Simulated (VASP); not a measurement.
A run of VASP 6.6.1:

Contents of POSCAR:

```
TiS2
1.0
    3.4120000000      0.0000000000      0.0000000000
   -1.7060000000      2.9548786777      0.0000000000
    0.0000000000      0.0000000000      5.6950000000
Ti S
1 2
Direct
    0.0000000000      0.0000000000      0.0000000000
    0.6666666667      0.3333333333      0.7500000000
    0.3333333333      0.6666666667      0.2500000000
```

Contents of INCAR.step1:

```
SYSTEM = TiS2
  PREC = Accurate
  ENCUT = 520
  EDIFF = 1E-5
  ISMEAR = -5
  SIGMA = 0.05
  LREAL = .False.
  LASPH = .True.
  NELM = 60
  ALGO = Normal
  ISIF = 2
  LWAVE = .True.
  LCHARG = .False.
  LMAXMIX = 4
  NBANDS = 19
  GGA = PE
```

INCAR.step2

```
SYSTEM = TiS2
  PREC = Accurate
  ENCUT = 520
  EDIFF = 1E-5
  ISMEAR = -5
  SIGMA = 0.05
  LREAL = .False.
  LASPH = .True.
  NELM = 60
  ALGO = Normal
  ISIF = 2
  LWAVE = .False.
  LCHARG = .False.
  LMAXMIX = 4
  METAGGA = R2SCAN
  LHFCALC = .True.
  AEXX = 0.1
  LMIXTAU = .True.
  PRECFOCK = Normal
  IVDW = 13
  VDW_S6 = 1.0
  VDW_S8 = 0.8324
  VDW_A1 = 0.4944
  VDW_A2 = 5.9019
  LORBIT = 10
  NBANDS = 19
  ISTART = 1
  NEDOS = 1001
```

The input KPOINTS:

```
Automatic mesh
0
Gamma
  5 5 3
  0 0 0
```

Potentials or basis: VASP PAW PBE potentials, release 64 (Ti_sv, S).

Command:

```console
$ cat potpaw_PBE.64/Ti_sv/POTCAR potpaw_PBE.64/S/POTCAR > POTCAR
$ cp INCAR.step1 INCAR
$ mpirun -np 1 vasp_std > vasp.out
$ cp INCAR.step2 INCAR
$ mpirun -np 1 vasp_std > vasp.out
```

Hardware: 1 thread of Intel(R) Xeon(R) 6975P-C (Granite Rapids), with other jobs on the host.

Q: How long does it take, and how much memory?

A: Run time: 13 min on 1 thread of Intel(R) Xeon(R) 6975P-C (Granite Rapids), on a shared host, peak memory 0.2 GiB. Counts: scf iterations 8, k points 12.
